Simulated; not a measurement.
# Relaxation of NbRu

Theory: DFT PBE, scalar-relativistic, plane waves, PAW. Settings: 420 eV cutoff, 14×14×14 k-mesh, Gaussian smearing of 0.10 eV, no spin polarisation.

What was changed: relaxed at 30 GPa.

Other phases may be more stable at this pressure.

Input:

```yaml
crystal:
  lattice:
    - [3.0640346538, 0.0, 0.0]
    - [0.0, 3.0640346538, 0.0]
    - [0.0, 0.0, 3.0640346538]
  atoms:
    - { symbol: Nb, position: [0.0, 0.0, 0.0] }
    - { symbol: Ru, position: [0.5, 0.5, 0.5] }
basis:
  ecutwfc: 420
kpoints:
  mp_grid: { grid: [14, 14, 14] }
hamiltonian:
  xc: pbe
scf:
  occupations: { method: gaussian, width: 0.1 }
output:
  forces: true
  stress: true
  eigenvalues: true
relax:
  adjacent_minimum: "off"
  f_tol: 0.008
  max_steps: 50
  cell: { stress_tol: 0.08, p_target: 30.0 }
```

F is the free energy. Steps run on the plane waves of an earlier cell, but the last one, and at times one on the way, on a freshly chosen basis, so a repeated geometry can differ a little in energy. The relaxation lowers the enthalpy F + PV at the target pressure, so F itself can rise.

Steps:

```
step F − F(1) (eV) largest force component (eV/Å) V (Å³/atom) P (GPa)
   1         0.0000                           0.000       14.383    30.72
   2        -0.0310                           0.000       14.467    28.67
   3        -0.0111                           0.000       14.412    30.00
   4        -0.0111                           0.000       14.412    30.00
```

Relaxed structure:

```yaml
crystal:
  lattice:
    - [3.06611, 0.00000, 0.00000]
    - [0.00000, 3.06611, 0.00000]
    - [0.00000, 0.00000, 3.06611]
  atoms:
    - { symbol: Nb, position: [0.00000, 0.00000, 0.00000] }
    - { symbol: Ru, position: [0.50000, 0.50000, 0.50000] }
```

It takes space group Pm-3m (No. 221, cubic). The conventional cell has a = 3.066 Å, b = 3.066 Å, c = 3.066 Å, α = 90.00°, β = 90.00°, γ = 90.00°. Nb (site symmetry m-3m) is surrounded by 8 Ru at 2.66 Å. Around Ru (site symmetry m-3m) lie 8 Nb at 2.66 Å.

The run converged. The run took roughly 27 core-seconds.